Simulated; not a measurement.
# K₃NaS₂O₈: field gradients at two levels of theory

Cell: a structure deposited in the COD, ions relaxed with PBE at fixed cell.

Space group P-3m1 (No. 164); a = 5.6801, c = 7.3090 Å, γ = 120.00°.

```
site  Wyckoff  site symmetry       x       y       z
  K1       1a           -3m.  0.0000  0.0000  0.0000
  K2       2d            3m.  0.6667  0.3333  0.6745
  Na       1b           -3m.  0.0000  0.0000  0.5000
   S       2d            3m.  0.6667  0.3333  0.2305
  O7       2d            3m.  0.6667  0.3333  0.0289
  O9       6i            .m.  0.8098  0.1902  0.3030
```

One atom of each set is listed.

First run. Level of theory: DFT, PBE, plane waves and PAW, scalar-relativistic, 420 eV cutoff, Γ-centred 5×5×4 k-points, Fermi–Dirac smearing 0.02 eV.

```csv
site,V_zz (10²¹ V/m²),η
K1,-1.13,0.00
K2,0.25,0.00
Na,-0.054,0.00
S,-1.41,0.00
O7,13.18,0.00
O9,13.49,0.01
```

Second run. The same atoms and settings, except that the functional is r2SCAN and the cutoff is 500 eV.

Q: What does the second run give?

A: 

```csv
site,V_zz,η,change of V_zz
K1,-1.29,0.00,-0.16
K2,0.26,0.00,+0.01
Na,-0.051,0.00,0.00
S,-1.50,0.00,-0.09
O7,13.58,0.00,+0.40
O9,13.98,0.01,+0.49
```

The largest change of V_zz is on O9, from 13.49 to 13.98. In per cent, |V_zz| changes by +14 on K, +7 on S, +3 to +4 on O (all sites that start above 0.5).

For the second run: The largest force is 0.7 eV/Å, so the atoms aren't at the calculated equilibrium and relaxing them would move these values.

Run times: of two timed runs behind this (inputs of 14 atoms), the shorter took 39 s of wall time and the longer 61 s, on one thread of Intel Xeon Platinum 8259CL (Skylake/Cascade Lake). Launch command: `dft run input.yaml --threads 1 --pin off --max-ram 2560MiB --backend cpu --events-out ev --progress --plain --runs-dir out`. The hosts were shared, so the times are rough. The program was a development build.
